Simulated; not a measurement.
MgB₂H₈: which input changes reach the field gradients?

Cell: a Materials Project structure (computed, not necessarily an observed phase), taken as it stands.

```cif
data_MgB2H8
_symmetry_space_group_name_H-M 'P4_2nm'
_symmetry_Int_Tables_number 102
_cell_length_a 5.6491
_cell_length_b 5.6491
_cell_length_c 6.0408
_cell_angle_alpha 90.000
_cell_angle_beta 90.000
_cell_angle_gamma 90.000
loop_
_atom_site_label
_atom_site_type_symbol
_atom_site_symmetry_multiplicity
_atom_site_Wyckoff_symbol
_atom_site_fract_x
_atom_site_fract_y
_atom_site_fract_z
Mg Mg 2 a 0.5000 0.5000 0.4997
B B 4 c 0.2394 0.7606 0.7441
H7 H 8 d 0.0403 0.6996 0.8030
H15 H 4 c 0.3796 0.6204 0.8235
H19 H 4 c 0.2335 0.7665 0.5439
```

One atom of each set is listed.

Reference run. Method: Kohn–Sham DFT, PBE, plane waves and PAW, scalar-relativistic, 420 eV cutoff, Γ-centred 5×5×5 k-points, Fermi–Dirac smearing 0.02 eV.

It gives V_zz (10²¹ V/m²) H19 1.87 (η 0.16), Mg 0.72 (η 0.25), B 0.41 (η 0.80), among others. Each of these runs changes the input as listed (caps on SCF iterations aside):

A. hamiltonian.hubbard: not typed → {sites: [{species: Mg, l: f, u_eff: 30.0}]}
B. hamiltonian.xc: pbe → revpbe; basis.xc_grid: not typed → 4; scf.mixing.algorithm: not typed → anderson; scf.mixing.beta: not typed → 0.05

(1) Which of these changes matter for the gradients?

Answers

(1) 

```json
{"run": "A", "H19 V_zz (η)": "–", "Mg V_zz (η)": "–", "B V_zz (η)": "–", "largest change of a gradient tensor, all atoms": "–", "note": "refused: inconsistent input (hamiltonian.hubbard.sites[].l"}
{"run": "B", "H19 V_zz (η)": "1.87 (0.16)", "Mg V_zz (η)": "0.75 (0.26)", "B V_zz (η)": "0.40 (0.83)", "largest change of a gradient tensor, all atoms": "0.04", "note": "converged; another functional"}
```

Run B moves a gradient tensor by up to 0.04, on Mg (V_zz from 0.72 to 0.75). Run A holds a U on a shell that isn't there.

Run B changes hamiltonian.xc, basis.xc_grid together, so the table can't tell their shares apart.

On the reference run: The lattice is static: at room temperature BH₄ may turn and average the couplings of its hydrogen.
